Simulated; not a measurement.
What does this script print? It uses the program's Python interface.

The script reads `cscdf3.extxyz`:
```text
5
Lattice="4.48681068 0.0 0.0 0.0 4.48681068 0.0 0.0 0.0 4.48681068" Properties=species:S:1:pos:R:3 pbc="T T T"
Cs    0.00000000    0.00000000    0.00000000
Cd    2.24340534    2.24340534    2.24340534
F     0.00000000    2.24340534    2.24340534
F     2.24340534    0.00000000    2.24340534
F     2.24340534    2.24340534    0.00000000
```

The script, `xc_cscdf3.py`:
```python
"""One structure of CsCdF3 under several functionals."""

import logging
import sys

import dft as az
import pandas as pd

logging.basicConfig(stream=sys.stdout, format="%(levelname)s %(message)s")
logger = logging.getLogger("calc")
logger.setLevel(logging.INFO)


def main() -> None:
    crystal = az.Crystal.from_extxyz("cscdf3.extxyz")

    calc = (
        crystal.calculation()
        .basis(470)
        .kpoints(spacing=0.44)
        .occupations("fixed")
        .band_table()
    )

    rows = []
    for value in ["lda", "pbesol", "revpbe"]:
        rep = calc.functional(value).run(threads=1).report
        rows.append((value, rep["free_energy_ev"] / len(rep["lattice"]["sites"]), rep["n_iterations"], rep["gap_by_band_count_ev"], rep["n_kpoints"]))

    table = pd.DataFrame(rows, columns=["functional", "F/atom (eV)", "iterations", "gap by band count (eV)", "k-points"])
    print(table.round(5).to_string(index=False))


if __name__ == "__main__":
    main()
```

```console
$ python xc_cscdf3.py
functional  F/atom (eV)  iterations  gap by band count (eV)  k-points
       lda  -3201.59122           7                 3.06539        10
    pbesol  -3235.01005           7                 3.19593        10
    revpbe  -3274.25657           6                 3.52171        10
```

What to keep in mind:
- Semilocal gaps usually lie well under measured ones.
- This cell is a computed structure, which may not be the phase found in nature.
- Levels are Kohn-Sham eigenvalues on this mesh, without spin-orbit coupling.
- Total energies of different functionals can't be compared; pressures, moments and gaps at this one structure can.
- Wall time of the script: 5 s on 1 thread of Intel(R) Xeon(R) Platinum 8375C CPU @ 2.90GHz (Ice Lake), on a shared host, peak memory 0.48 GiB.

(Lines on the test bed's own set-up are left out of the output.)
